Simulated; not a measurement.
**SiO2: the band gap up the ladder of functionals**

The task here is to estimate one member of a computed series from the others.

The runs shown are made with an electronic-structure code. PAW datasets, plane waves. Calculated at 0 K for a non-magnetic cell.

## The cell

The cell was relaxed beforehand with r2SCAN.

Space group P3_121 (No. 152), trigonal; a = 4.920 Å, c = 5.415 Å in the conventional setting, 12.61 Å³ an atom. Around Si lie 4 O at 1.61–1.62 Å; around O lie 2 Si at 1.61–1.62 Å.

Coordinates:

```cif
data_structure
_symmetry_space_group_name_H-M 'P3_121'
_symmetry_Int_Tables_number 152
_cell_length_a 4.9195
_cell_length_b 4.9195
_cell_length_c 5.4150
_cell_angle_alpha 90.000
_cell_angle_beta 90.000
_cell_angle_gamma 120.000
_cell_volume 113.49
loop_
_atom_site_label
_atom_site_type_symbol
_atom_site_symmetry_multiplicity
_atom_site_Wyckoff_symbol
_atom_site_fract_x
_atom_site_fract_y
_atom_site_fract_z
_atom_site_occupancy
Si1 Si 3 a 0.53111 0.53111 0.00000 1
O1 O 6 c 0.26918 0.41312 0.78442 1
```

The first run:

input.yaml

```yaml
crystal:
  lattice:
    - [4.9195448475, 0.0, 0.0]
    - [-2.4597724237, 4.260450813, 0.0]
    - [0.0, 0.0, 5.4149545329]
  atoms:
    - { symbol: Si, position: [0.5311139574, 0.5311139574, 0.0] }
    - { symbol: Si, position: [0.0, 0.4688860426, 0.6666666667] }
    - { symbol: Si, position: [0.4688860426, 0.0, 0.3333333333] }
    - { symbol: O, position: [0.2691839031, 0.4131153237, 0.7844201429] }
    - { symbol: O, position: [0.5868846763, 0.8560685794, 0.1177534762] }
    - { symbol: O, position: [0.1439314206, 0.7308160969, 0.4510868095] }
    - { symbol: O, position: [0.4131153237, 0.2691839031, 0.2155798571] }
    - { symbol: O, position: [0.7308160969, 0.1439314206, 0.5489131905] }
    - { symbol: O, position: [0.8560685794, 0.5868846763, 0.8822465238] }
kpoints:
  mp_grid: { grid: [6, 6, 6] }
  band_path:
    path:
      - [[0.0, 0.0, 0.0], [0.5, 7.354856603475e-17, -6.235958695331e-18], [0.3333333333333, 0.3333333333333, -5.345107453141e-18], [0.0, 0.0, 0.0], [-1.878360002856e-37, -1.104047438522e-34, 0.5], [0.5, 7.410084647248e-17, 0.5], [0.3333333333333, 0.3333333333333, 0.5], [-1.878360002856e-37, -1.104047438522e-34, 0.5]]
      - [[0.5, 7.410084647248e-17, 0.5], [0.5, 7.354856603475e-17, -6.235958695331e-18]]
      - [[0.3333333333333, 0.3333333333333, 0.5], [0.3333333333333, 0.3333333333333, -5.345107453141e-18]]
    npoints: 10
hamiltonian:
  xc: pbe
scf:
  occupations: { method: fermi_dirac, width: 0.02 }
  n_extra_bands: 6
output:
  forces: true
  stress: true
  eigenvalues: true
```

Run with:

```
$ dft run input.yaml --threads 4 --pin off --max-ram 6451MiB --backend cpu --events-out ev --progress --plain --runs-dir out
```

Steps of the session up to this table: PBE band path; r2SCAN; HSE06 at the same geometry; Single point with PBE0.

One of the session's tables, all rows but one given; the rest of the session is left out.

| level | gap (eV) |
| --- | --- |
| PBE | 5.95 |
| r2SCAN | 6.60 |
| HSE06 | ? |
| PBE0 | 8.55 |

**Question.** Estimate the row for HSE06.

As computed: gap (eV): 7.79. In the column «gap (eV)» it lies between r2SCAN (6.60) and PBE0 (8.55).

Meshes: PBE 6×6×6, r2SCAN 6×6×6, HSE06 6×6×4, PBE0 6×6×4

In words: PBE gives the least gap, 5.95 eV, and PBE0 the largest, 8.55 eV. PBE reaches 76 % of the HSE06 value, and r2SCAN 85 %. PBE0 lies 0.76 eV above HSE06, which differs from it by screening the long-range exchange.

Limits of these values: Warnings in the runs' records: stress scf threshold loose, stress exchange threshold loose.

Wall-clock times with 9 atoms in the input: PBE band structure, 13 s; r2SCAN single point, 17 s; HSE06 single point, 3.9 min; PBE0 single point, 3.9 min. They ran on 4 threads of Arm Neoverse N1. Each time covers all that its run computed. The hosts were shared, and the program was a development build.
